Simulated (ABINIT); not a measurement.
Runs of ABINIT 10.8.3 (patched build) on NbC (Niobocarbide). It takes space group Fm-3m (No. 225, cubic). Conventional cell: a = 4.469 Å, b = 4.469 Å, c = 4.469 Å, α = 90.00°, β = 90.00°, γ = 90.00°. Nb (site symmetry m-3m) is surrounded by 6 C at 2.23 Å. C (site symmetry m-3m) has 6 Nb at 2.23 Å as nearest neighbours. 

| task | level | potentials or basis | k mesh | cutoff (eV) | fine-grid cutoff | mesh quality | gap on the mesh (eV) | pressure (GPa) |
| --- | --- | --- | --- | --- | --- | --- | --- | --- |
| band structure | RPBE | JTH PAW PBE v2.0 | 10 × 10 × 10 | 544 | 1088.46 eV | not flagged | none | (a) |
| band structure | HCTH407 | JTH PAW PBE v2.0 | 10 × 10 × 10 | 544 | 1088.46 eV | not flagged | none | -5.3 |
| band structure | LDA | PseudoDojo NC SR LDA v0.4.1 standard | 10 × 10 × 10 | 1116 | - | not flagged | none | -8.7 |
| single point | r2SCAN | JTH PAW PBE v2.0 | 13 × 13 × 13 | 653 | 1251.72 eV | not flagged | none | 3.8 |
| single point | LDA | JTH PAW LDA v2.0 | 6 × 6 × 6 | 544 | 1088.46 eV | coarse | none | -9.9 |
| band structure | r2SCAN | JTH PAW LDA v2.0 | 10 × 10 × 10 | 653 | 1251.72 eV | not flagged | none | (b) |
| band structure | PW91 | JTH PAW PBE v2.0 | 10 × 10 × 10 | 544 | 1088.46 eV | not flagged | none | 2.9 |

Alike in all rows: no spin polarisation; cell as given; smearing fermi-dirac 0.05 eV.

Problem. Estimate the missing entries.

Solution. (a) 6.2; (b) 3.3.

Caveats: some runs use coarse meshes; the PAW data sets were made with another functional, which shifts forces and pressure a little (some runs).

A k mesh can miss the band edges, and the runs leave out spin-orbit coupling on Nb.

A gap of «none» marks a metal or a gap under the smearing width.

Runs at the PBE level aren't shown here.

Wall time of the runs with 2 atoms in the input: LDA single point, 5.6 s; HCTH407 band structure, 37 s; RPBE band structure, 42 s; PW91 band structure, 47 s; LDA band structure, 1.8 min; r2SCAN single point, 2.2 min; r2SCAN band structure, 3.5 min. They ran on one thread of Arm Neoverse V1. Launch command: `abinit run.abi > log 2>&1`. The times give a sense of scale, and aren't a controlled comparison. The hosts were shared, so the times are rough.
